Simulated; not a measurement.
# Ni3Sn4, single point

We look at Ni3Sn4: the coordinates of a database entry, unrelaxed (space group C2/m), with 7 atoms per cell. Forces or pressure are large there, so the entry is far from the computed equilibrium and may be faulty or of a sample under other conditions, or the chosen U doesn't suit it. Source: COD entry 1538792; it may be a high-temperature, high-pressure or metastable form.

The calculation used DFT, PBE+U, PAW, plane waves, scalar-relativistic in a development build ahead of 0.2.0.

Input:

```yaml
crystal:
  lattice:
    - [6.1115, -2.0305, 0.0]
    - [6.1115, 2.0305, 0.0]
    - [-1.23551, 0.0, 5.03771]
  atoms:
    - { symbol: Ni, position: [0.22, 0.22, 0.35], spin: 3.0 }
    - { symbol: Ni, position: [0.78, 0.78, 0.65], spin: 3.0 }
    - { symbol: Sn, position: [0.18, 0.18, 0.8] }
    - { symbol: Sn, position: [0.82, 0.82, 0.2] }
    - { symbol: Ni, position: [0.0, 0.0, 0.0], spin: 3.0 }
    - { symbol: Sn, position: [0.428, 0.428, 0.675] }
    - { symbol: Sn, position: [0.572, 0.572, 0.325] }
magnetization:
  spin_polarized: true
hamiltonian:
  xc: pbe
  pseudopotentials: { kind: paw }
  hubbard: { sites: [{ species: Ni, l: d, u_eff: 6.2 }] }
basis:
  ecutwfc: 420
kpoints:
  mp_grid: { grid: [6, 6, 5] }
scf:
  occupations: { method: fermi_dirac, width: 0.05 }
  lower_state_search: "off"
output:
  forces: true
  stress: true
```

The run was started with:
```sh
dft run input.yaml --threads 2 --pin off --max-ram 5120MiB --backend cpu --events-out ev --progress --plain --runs-dir out
```

Program output, abridged:

```
Ni: projections on atomic orbitals take those of the free atom [Ne] 3s2 3p6 3d8 4s2, of charge +0.00 (hamiltonian.pseudopotentials.projection_atoms); the dataset's partial waves leave at most 1.6e-6 of an orbital's norm unspanned inside its sphere
Sn: projections on atomic orbitals take those of the free atom [Kr] 4d10 5s2 5p2, of charge +0.00 (hamiltonian.pseudopotentials.projection_atoms); the dataset's partial waves leave at most 5.0e-6 of an orbital's norm unspanned inside its sphere
Pseudopotentials: kind: paw
Pseudopotential: Ni, paw, valence charge 18, recommended cutoff 420 eV (normal), Ni.paw
Pseudopotential: Sn, paw, valence charge 14, recommended cutoff 420 eV (normal), Sn.paw
Functional definition: PBE
Crystal: 7 atoms, lattice volume = 125.030 Å³
Basis set: ecut = 420 eV, 2451 PW (Γ), exchange–correlation on 90×90×72 points (8 copies of the dense FFT grid, shifted against one another)
Bands: 72, of which v1, the nominal top of the filled ones, is band 55 counted from 1 (54 counted from 0)
Symmetry: 4 space group operations
Space group: C2/m (ITA 12), of the structure as read, at distance tolerance 5.0e-5 Å
Magnetic group: BNS 12.58 (UNI 65), of the structure as read, at distance tolerance 5.0e-5 Å
k-points: 55 of 180
Non-local potential: Ni, projectors of the file, l = 0: 3, l = 1: 2, l = 2: 3, l = 3: 1
Non-local potential: Sn, projectors of the file, l = 0: 2, l = 1: 2, l = 2: 2, l = 3: 2
Initial density: superposition of atomic densities (chi_scale 0.1, normalization cell)
Starting moments: Σ|m| = 9 μB on 3 of 7 sites
Initial wavefunctions: pseudopotential atomic-orbital guess
Functional: x = pbe(κ = 0.804, μ = 0.2195149727645171), c = pbe(β = 0.06672455060314922)
SCF iter   1: F=—  HF=-41604.782370 eV  |F-HF|=—  |Δ(HF+E_count)|=         —  Δρ=2.51e-1 (↑8.86e-2 ↓2.51e-1)  dr2=3.61e1  dr2_m=3.25e1  M=1.210 μB ∫|m|=1.879 μB  β_m=0.30  ethr=3.10e-3  ⟨swp⟩=7.7  Hψ=33778  notcnv=0  defer=95
preconditioner: auto → Kerker (q_TF=auto, 2.671 Å⁻¹)  [metal: Δε(μ)=0.008 eV  Ē_g=17.887 eV  σ=0.050 eV  W_gap=0.04  n_scr=36 (ndim 8)  ℏωp=30.8 eV  f_vac=0.000  D(μ)=2.64/eV (n_scr^D=12)]
spin=Collinear: Kerker preconditioning applied to the charge; magnetization (m = ρ↑ − ρ↓) channel mixes plain (no charge-response kernel on spin).
SCF iter   2: F=—  HF=-41606.251618 eV  |F-HF|=—  |Δ(HF+E_count)|=    1.47e0  Δρ=1.14e-1 (↑1.00e-1 ↓1.14e-1)  dr2=5.24e0  dr2_m=1.28e1  M=1.440 μB ∫|m|=2.477 μB  β_m=0.30  ethr=3.10e-3  ⟨swp⟩=3.0  Hψ=16816  notcnv=0  defer=944
SCF iter   3: F=—  HF=-41607.613482 eV  |F-HF|=—  |Δ(HF+E_count)|=    1.36e0  Δρ=1.03e-1 (↑7.22e-2 ↓1.03e-1)  dr2=5.09e0  dr2_m=8.59e0  M=1.064 μB ∫|m|=1.996 μB  β_m=0.30  ethr=3.10e-3  ⟨swp⟩=2.1  Hψ=10021  notcnv=0  defer=936
SCF iter   4: F=—  HF=-41608.638567 eV  |F-HF|=—  |Δ(HF+E_count)|=    1.03e0  Δρ=9.71e-2 (↑9.71e-2 ↓3.45e-2)  dr2=1.46e1  dr2_m=1.57e0  M=1.867 μB ∫|m|=3.071 μB  β_m=0.30  ethr=3.10e-3  ⟨swp⟩=4.5  Hψ=11943  notcnv=0  defer=934
SCF iter   5: F=—  HF=-41607.917296 eV  |F-HF|=—  |Δ(HF+E_count)|=   7.21e-1  Δρ=5.72e-2 (↑5.72e-2 ↓3.92e-2)  dr2=3.29e-1  dr2_m=2.64e0  M=1.125 μB ∫|m|=2.141 μB  β_m=0.30  ethr=3.10e-3  ⟨swp⟩=2.3  Hψ=11734  notcnv=0  defer=902
SCF iter   6: F=—  HF=-41608.354662 eV  |F-HF|=—  |Δ(HF+E_count)|=   4.37e-1  Δρ=4.38e-2 (↑4.38e-2 ↓4.04e-2)  dr2=4.33e-2  dr2_m=2.02e0  M=0.870 μB ∫|m|=1.818 μB  β_m=0.30  ethr=2.99e-4  ⟨swp⟩=2.0  Hψ=9349  notcnv=0  defer=918
SCF iter   7: F=—  HF=-41608.736186 eV  |F-HF|=—  |Δ(HF+E_count)|=   3.82e-1  Δρ=4.53e-2 (↑4.53e-2 ↓1.69e-2)  dr2=9.60e-1  dr2_m=1.10e0  M=0.852 μB ∫|m|=1.762 μB  β_m=0.30  ethr=3.93e-5  ⟨swp⟩=3.0  Hψ=15236  notcnv=0  defer=919
SCF iter   8: F=—  HF=-41608.785291 eV  |F-HF|=—  |Δ(HF+E_count)|=   4.91e-2  Δρ=4.22e-2 (↑2.23e-2 ↓4.22e-2)  dr2=3.71e-1  dr2_m=1.18e0  M=0.519 μB ∫|m|=1.346 μB  β_m=0.30  ethr=3.93e-5  ⟨swp⟩=3.0  Hψ=16636  notcnv=0  defer=927
SCF iter   9: F=—  HF=-41608.945331 eV  |F-HF|=—  |Δ(HF+E_count)|=   1.60e-1  Δρ=3.11e-2 (↑2.13e-2 ↓3.11e-2)  dr2=9.36e-2  dr2_m=7.86e-1  M=0.436 μB ∫|m|=1.187 μB  β_m=0.30  ethr=3.93e-5  ⟨swp⟩=2.1  Hψ=12231  notcnv=0  defer=927
SCF iter  10: F=—  HF=-41609.053867 eV  |F-HF|=—  |Δ(HF+E_count)|=   1.09e-1  Δρ=2.74e-2 (↑1.69e-2 ↓2.74e-2)  dr2=1.15e-1  dr2_m=5.60e-1  M=0.354 μB ∫|m|=1.019 μB  β_m=0.30  ethr=3.93e-5  ⟨swp⟩=2.0  Hψ=9037  notcnv=0  defer=934
SCF iter  11: F=—  HF=-41609.121149 eV  |F-HF|=—  |Δ(HF+E_count)|=   6.73e-2  Δρ=2.32e-2 (↑1.37e-2 ↓2.32e-2)  dr2=9.77e-2  dr2_m=3.90e-1  M=0.296 μB ∫|m|=0.881 μB  β_m=0.30  ethr=3.93e-5  ⟨swp⟩=1.6  Hψ=8244  notcnv=0  defer=934
Mixer restart at iter 11: flushing history
spin-set hold released at iteration 11 (site moments contracting): the magnetisation degrees of freedom join the quasi-Newton model from the next iteration; the mixer history was flushed
SCF iter  12: F=—  HF=-41609.160511 eV  |F-HF|=—  |Δ(HF+E_count)|=   3.94e-2  Δρ=1.58e-2 (↑1.44e-2 ↓1.58e-2)  dr2=8.48e-3  dr2_m=2.60e-1  M=0.262 μB ∫|m|=0.778 μB  β_m=0.65  ethr=3.93e-5  ⟨swp⟩=2.0  Hψ=9752  notcnv=0  defer=934
SCF iter  13: F=—  HF=-41609.359721 eV  |F-HF|=—  |Δ(HF+E_count)|=   1.99e-1  Δρ=2.29e-2 (↑9.06e-3 ↓2.29e-2)  dr2=8.43e-1  dr2_m=5.66e-2  M=0.091 μB ∫|m|=0.359 μB  β_m=0.22  ethr=7.71e-6  ⟨swp⟩=2.8  Hψ=16525  notcnv=0  defer=945  recentre
SCF iter  14: F=—  HF=-41609.224209 eV  |F-HF|=—  |Δ(HF+E_count)|=   1.36e-1  Δρ=1.00e-2 (↑1.00e-2 ↓7.98e-3)  dr2=4.48e-3  dr2_m=9.17e-2  M=0.169 μB ∫|m|=0.519 μB  β_m=0.50  ethr=7.71e-6  ⟨swp⟩=3.1  Hψ=17016  notcnv=0  defer=925
SCF iter  15: F=—  HF=-41609.263860 eV  |F-HF|=—  |Δ(HF+E_count)|=   3.97e-2  Δρ=2.62e-3 (↑2.62e-3 ↓2.62e-3)  dr2=1.88e-2  dr2_m=1.75e-3  M=0.021 μB ∫|m|=0.117 μB  β_m=0.59  ethr=4.08e-6  ⟨swp⟩=2.3  Hψ=15244  notcnv=0  defer=922
SCF iter  16: F=—  HF=-41609.264334 eV  |F-HF|=—  |Δ(HF+E_count)|=   4.75e-4  Δρ=2.52e-3 (↑2.52e-3 ↓1.04e-3)  dr2=8.74e-3  dr2_m=1.28e-3  M=0.019 μB ∫|m|=0.101 μB  β_m=0.80  ethr=4.08e-6  ⟨swp⟩=2.0  Hψ=11365  notcnv=0  defer=922
SCF iter  17: F=—  HF=-41609.266130 eV  |F-HF|=—  |Δ(HF+E_count)|=   1.80e-3  Δρ=1.24e-3 (↑9.42e-4 ↓1.24e-3)  dr2=2.41e-3  dr2_m=5.39e-4  M=-0.001 μB ∫|m|=0.041 μB  β_m=0.90  ethr=4.08e-6  ⟨swp⟩=2.1  Hψ=13328  notcnv=0  defer=922
SCF iter  18: F=—  HF=-41609.266618 eV  |F-HF|=—  |Δ(HF+E_count)|=   4.88e-4  Δρ=1.11e-3 (↑8.19e-4 ↓1.11e-3)  dr2=2.53e-3  dr2_m=2.22e-4  M=0.005 μB ∫|m|=0.030 μB  β_m=0.95  ethr=2.19e-6  ⟨swp⟩=1.5  Hψ=8545  notcnv=0  defer=922
SCF iter  19: F=—  HF=-41609.266549 eV  |F-HF|=—  |Δ(HF+E_count)|=   6.86e-5  Δρ=1.74e-4 (↑1.74e-4 ↓1.30e-4)  dr2=4.91e-5  dr2_m=1.43e-5  M=0.002 μB ∫|m|=0.007 μB  β_m=0.97  ethr=2.19e-6  ⟨swp⟩=2.0  Hψ=8870  notcnv=0  defer=922
SCF iter  20: F=—  HF=-41609.266590 eV  |F-HF|=—  |Δ(HF+E_count)|=   4.06e-5  Δρ=1.33e-4 (↑1.33e-4 ↓1.13e-4)  dr2=6.21e-5  dr2_m=4.11e-7  M=-0.000 μB ∫|m|=0.001 μB  β_m=0.99  ethr=4.46e-8  ⟨swp⟩=2.1  Hψ=10868  notcnv=0  defer=922
SCF iter  21: F=—  HF=-41609.266584 eV  |F-HF|=—  |Δ(HF+E_count)|=   5.57e-6  Δρ=2.45e-5 (↑1.63e-5 ↓2.45e-5)  dr2=2.00e-6  dr2_m=4.56e-8  M=-0.000 μB ∫|m|=0.001 μB  β_m=0.93  ethr=4.46e-8  ⟨swp⟩=2.0  Hψ=7799  notcnv=0  defer=922
SCF iter  22: F=—  HF=-41609.266584 eV  |F-HF|=—  |Δ(HF+E_count)|=   1.50e-7  Δρ=1.51e-5 (↑1.50e-5 ↓1.51e-5)  dr2=8.52e-7  dr2_m=2.27e-9  M=-0.000 μB ∫|m|=0.000 μB  β_m=0.96  ethr=1.82e-9  ⟨swp⟩=2.5  Hψ=11118  notcnv=0  defer=922
iter 23 did not close the SCF: its close was put off for a magnetic moment that had not settled (scf_convergence_deferred on its scf_iter line)
SCF iter  23: F=-41609.266584 eV  HF=-41609.266584 eV  |F-HF|=5.59e-8  |Δ(HF+E_count)|=   6.44e-8  Δρ=3.90e-6 (↑3.29e-6 ↓3.90e-6)  dr2=4.67e-8  dr2_m=4.26e-10  M=-0.000 μB ∫|m|=0.000 μB  β_m=0.87  ethr=9.09e-11  ⟨swp⟩=3.0  Hψ=26977  notcnv=0
iter 24 did not close the SCF: its close was put off for a magnetic moment that had not settled (scf_convergence_deferred on its scf_iter line)
SCF iter  24: F=-41609.266584 eV  HF=-41609.266584 eV  |F-HF|=1.06e-8  |Δ(HF+E_count)|=   5.72e-9  Δρ=1.78e-6 (↑1.78e-6 ↓1.59e-6)  dr2=1.18e-8  dr2_m=1.85e-10  M=0.000 μB ∫|m|=0.000 μB  β_m=0.92  ethr=4.25e-11  ⟨swp⟩=2.0  Hψ=22380  notcnv=0
SCF iter  25: F=-41609.266584 eV  HF=-41609.266584 eV  |F-HF|=6.40e-10  |Δ(HF+E_count)|=  6.69e-10  Δρ=5.20e-7 (↑4.63e-7 ↓5.20e-7)  dr2=9.25e-10  dr2_m=4.12e-11  M=0.000 μB ∫|m|=0.000 μB  ethr=1.07e-11  ⟨swp⟩=1.9  Hψ=17776  notcnv=0
WARN: the starting moments were not kept: the SCF closed with an absolute magnetisation of 8.9e-6 μB, where they sum to 9 μB in size (3 sites). That is at most 0.1 of that sum. Measured as dr2_m measures the in/out step, that magnetisation stands 6.1e-11 eV from none, at or under the dr2_threshold of 1.0e-7 eV: it is no larger than a step whose dr2_m would equal this threshold. The system may hold no moment; this SCF shows only that its start led to no more than that. [...]
the last iteration of the SCF fills more bands at one k-point than at another: 52 at σ=↑ k=42 and 56 at σ=↑ k=3; 52 at σ=↓ k=42 and 56 at σ=↓ k=3 (a band counts as filled where it holds over half of its capacity, the bands of one level by their mean; [...]
SCF 1 converged in 25 iterations: F = -41609.266584 eV  dr2 = 9.25e-10
  greatest PAW one-centre occupation: 1.002 electrons in one spin orbital (limit 2), on the Ni atom at site 1 (counted from 0), in its partial waves of l = 1
SCF converged after 25 iterations
Magnetization: 0.0000 μB (55.0000 up, 55.0000 down)
Absolute magnetization: 0.0000 μB (∫|ρ↑−ρ↓|, with the PAW one-centre terms)
Spin contamination: 0.0000 ħ² per cell (⟨S²⟩ above its minimum at these occupations)
Per-site moments (μB) at R_I (Å): [(1.7642e-7, 1.0296), (1.7642e-7, 1.0296), (8.4580e-8, 1.0296), (8.4580e-8, 1.0296), (3.5252e-6, 1.0916), (-4.3163e-7, 1.0939), (-4.3163e-7, 1.0939)]
Free energy (F): -41609.266584 eV
Harris-Foulkes:  -41609.266584 eV  (|F-HF|=6.40e-10)
Internal energy: -41609.246635 eV  (E = F + TS)
E sigma→0 (E₀):  -41609.256610 eV
Entropy (-TS):   -0.019949 eV (-2.850 meV/atom)
Fermi energy:    14.102556 eV
--- Per-component energies (eV) ---
  E_band       = -1178.856675
  E_kinetic    = 1621.406885
  E_local      = -16501.031497  (includes V_loc(G=0)·N_el)
  E_nonlocal   = 1821.857661
  E_hartree    = 7871.378801
  E_xc         = -1784.488571
  E_vxc        = -713.150597  (∫ρ·V_xc dr)
  E_hubbard    = 7.121446  (on-site DFT+U / exact-exchange correction)
  E_vhub       = -70.868963  (the Hubbard potential's part of the band-sum identity)
  E_paw        = -21481.186345  (= ΣΔE_a)
  E_vpaw       = -3079.827055  (= ΣTr[D̂ρ^β])
  E_aug_tail   = 0.001500  (compensation charges beyond the density's cutoff)
  E_ewald      = -13164.306515
  E_smearing   = -0.019949  (= −TS)
  E_closure    = -0.000000  (closes the sum)
  Σ components = -41609.266584   (vs F -41609.266584, Δ=0.00e0)
--- Forces (eV/Å), atoms counted from 1 ---
  atom   1  Ni    -0.28390513    -0.00000000    -0.97386612
  atom   2  Ni     0.28390513     0.00000000     0.97386612
  atom   3  Sn    -1.08741974     0.00000000     1.11052363
  atom   4  Sn     1.08741974    -0.00000000    -1.11052363
  atom   5  Ni     0.00000000     0.00000000    -0.00000000
  atom   6  Sn    -0.15459667     0.00000000     0.85431679
  atom   7  Sn     0.15459667    -0.00000000    -0.85431679
  max |Σ_I F_I| component: 2.22e-16 eV/Å
--- Stress (GPa, compression-positive) ---
        2.998650      -0.000000      -2.748062
       -0.000000       4.028216       0.000000
       -2.748062       0.000000       5.133496
  P = ⅓ Tr σ = 4.0535 GPa (40.535 kbar)
```

A static U favours moments and orbital order; the result depends on U and need not be the measured state. The U is a test value, not one fitted to this metal, and a U on a metal's d shells tends to overstate moments. The program warns that the starting moments weren't kept.

The run took 79 s on 2 threads of Arm Neoverse V1, on a shared host, peak memory 1.2 GiB.
